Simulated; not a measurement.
YbAl3:

```
CELL_PARAMETERS angstrom
4.29210 0.00000 0.00000
0.00000 4.29210 0.00000
0.00000 0.00000 4.29210
ATOMIC_POSITIONS crystal
Yb 0.00000 0.00000 0.00000
Al 0.50000 0.00000 0.50000
Al 0.50000 0.50000 0.00000
Al 0.00000 0.50000 0.50000
```

The cell comes from a database or a generator and needn't be the stable form of this composition.

* Program: an electronic-structure code
* Task: relaxation of cell and atoms
* Functional: RPBE
* Dispersion: D4
* Potentials or basis: built-in PAW
* Cutoff: 420 eV (not typed: the program's choice for these potentials)
* k mesh: 6 × 6 × 6
* Occupations: fermi-dirac, width 0.05 eV
* Spin: collinear spin, ferromagnetic start
* Starting moments: [1.0, 0.0, 0.0, 0.0] μB

At the start: volume 19.77 Å³/atom.

How do energy, volume and symmetry change on relaxing?

It ends after 7 steps and the volume is 18.13 Å³/atom (-8.3 %); space group Pm-3m (No. 221, to 0.05 Å); moment 0.00 μB per cell.

The path:
| step | energy change (eV) | largest force (eV/Å) | volume (Å³) |
| --- | --- | --- | --- |
| 1 | 0.0000 | 0.0000 | 79.07 |
| 2 | -0.0911 | 0.0000 | 69.53 |
| 3 | -0.1210 | 0.0000 | 72.98 |
| 4 | -0.1218 | 0.0000 | 72.56 |
| 5 | -0.1205 | 0.0000 | 72.56 |
| 6 | -0.1205 | 0.0000 | 72.51 |
| 7 | -0.1205 | 0.0000 | 72.51 |

Final structure:
```xyz
4
Lattice="4.1700 0.0000 0.0000 0.0000 4.1700 0.0000 0.0000 0.0000 4.1700" Properties=species:S:1:pos:R:3 pbc="T T T"
Yb    0.0000    0.0000    0.0000
Al    2.0850    0.0000    2.0850
Al    2.0850    2.0850    0.0000
Al    0.0000    2.0850    2.0850
```

Caveat: the plane-wave basis is chosen anew once the cell has moved, so the energies of steps on either side of that aren't comparable; without U or exact exchange the f levels are misplaced, which can close gaps and shift moments and volumes; pairwise dispersion overbinds metals, which lowers pressure and volume; the PAW data sets come from PBE, with cores solved anew for the run's functional, which leaves a small shift of forces and pressure; the starting moments weren't kept.

Time and hardware: the RPBE+D4 cell relaxation behind this (4 atoms in its input) needed 20 s on 2 threads of Intel Xeon Platinum 8175M (Skylake/Cascade Lake), with a peak memory of 0.46 GiB. Command: `dft run input.yaml --threads 2 --pin off --max-ram 5632MiB --backend cpu --events-out ev --progress --plain --runs-dir out`. The host was shared, and the program was a development build.
